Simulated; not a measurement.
# EuZn2As2 (P-3m1): equation of state

An exercise on one series of results from a longer session: the logs are not shown, and one member is left open.

Computed with an electronic-structure code (DFT PBE+U (U_eff = 6 eV on Eu 4f), scalar-relativistic, plane waves, PAW, unless a step's input says otherwise).

1 further run of the same task is left out (it didn't finish). Runs told in other sessions of the task aren't counted.

**Starting point**

It takes space group P-3m1 (No. 164, trigonal). Conventional cell: a = 4.247 Å, b = 4.247 Å, c = 7.197 Å, α = 90.00°, β = 90.00°, γ = 120.00°. As (site symmetry 3m) has 4 Zn at 2.56 to 2.62 Å and 3 Eu at 3.12 Å in its first shell of neighbours. Around Eu (site symmetry -3m) lie 6 As at 3.12 Å. Zn (site symmetry 3m) has 4 As at 2.56 to 2.62 Å in its first shell of neighbours.

Structure file:

```
As Eu Zn
1.0
     4.24744    0.00000    0.00000
    -2.12372    3.67839    0.00000
     0.00000    0.00000    7.19716
As Eu Zn
2 1 2
Direct
  0.66667 0.33333 0.73254
  0.33333 0.66667 0.26746
  0.00000 0.00000 0.00000
  0.66667 0.33333 0.36863
  0.33333 0.66667 0.63137
```

This cell comes from an earlier session at PBE+U (U_eff = 6 eV on Eu 4f): 22.489 Å³/atom at 0.00 GPa, on a 8×8×4 mesh.

Volume factors to run: 0.980, 1.020, 0.960, 1.040, 1.070, 1.100, 0.945.

Set-up of the first run:

The input, input.yaml:

```yaml
crystal:
  lattice:
    - [4.2189343929, 0.0, 0.0]
    - [-2.1094671964, 3.6537043612, 0.0]
    - [0.0, 0.0, 7.1488540846]
  atoms:
    - { symbol: As, position: [0.6666666667, 0.3333333333, 0.7325430779] }
    - { symbol: As, position: [0.3333333333, 0.6666666667, 0.2674569221] }
    - { symbol: Eu, position: [0.0, 0.0, 0.0], spin: 7.59 }
    - { symbol: Zn, position: [0.6666666667, 0.3333333333, 0.3686272227] }
    - { symbol: Zn, position: [0.3333333333, 0.6666666667, 0.6313727773] }
basis:
  ecutwfc: 420
  ecutrho_ratio: 4
kpoints:
  mp_grid: { grid: [8, 8, 4] }
hamiltonian:
  xc: pbe
  hubbard:
    sites:
      - { species: Eu, l: f, u_eff: 6.0, starting_ns: start.occupation_matrices }
    ns_hold: { iters: 6 }
scf:
  occupations: { method: gaussian, width: 0.05 }
  lower_state_search: "off"
output:
  forces: true
  stress: true
  eigenvalues: true
  populations: true
magnetization:
  spin_polarized: true
relax:
  f_tol: 0.01
  max_steps: 40
  cell: { stress_tol: 0.1, fix: [volume] }
```

The open shells start from the occupation matrices of the run at the neighbouring geometry (file start.occupation_matrices).

On the command line:

```console
> dft run input.yaml --threads 4 --pin off --max-ram 7168MiB --backend cpu --events-out ev --progress --plain --runs-dir out
```

Steps of the session up to this table: Scaling the volume by 0.980; Volume × 1.020; At 0.960 of the relaxed volume; Volume × 1.040; Volume × 1.070; Scaling the volume by 1.100; Volume × 0.945.

One table of the session follows, with a row left open; its other results are not shown here.

It belongs to the step «The fit». 

| volume (Å³/atom) | energy (meV/atom) | pressure (GPa) | moment of atom 3 (μB) |
| --- | --- | --- | --- |
| 21.252 | 12.98 | 3.54 | 6.88 |
| 21.590 | ? | ? | ? |
| 22.040 | 1.61 | 1.16 | 6.89 |
| 22.489 | 0.00 | 0.00 | 6.90 |
| 22.939 | 1.51 | -1.05 | 6.90 |
| 23.389 | 5.78 | -1.99 | 6.91 |
| 24.064 | 16.81 | -3.22 | 6.92 |
| 24.738 | 32.61 | -4.26 | 6.93 |

Q: Estimate the row for volume (Å³/atom) = 21.590 from the others.

Worked estimate for «energy (meV/atom)». A straight line through the neighbours (21.252, 12.98) and (22.040, 1.61) gives 12.98 + (1.61 − 12.98) × (21.590 − 21.252) / (22.040 − 21.252) = 8.10; a parabola fitted to 3 rows on both sides gives 6.77.

As computed: energy (meV/atom): 6.67; pressure (GPa): 2.46; moment of atom 3 (μB): 6.88. In «energy (meV/atom)» the line misses by +1.43 and the parabola by +0.10.

Caveats from the session: Warnings in the runs' records: filled band counts differ across k points, stability check not made.

Time and hardware: 8 of the runs behind this (inputs of 5 atoms) took 27 to 49 s of wall time each (median 37 s), on 4 threads of Arm Neoverse V2. The hosts were shared with other jobs. The program was a development build.
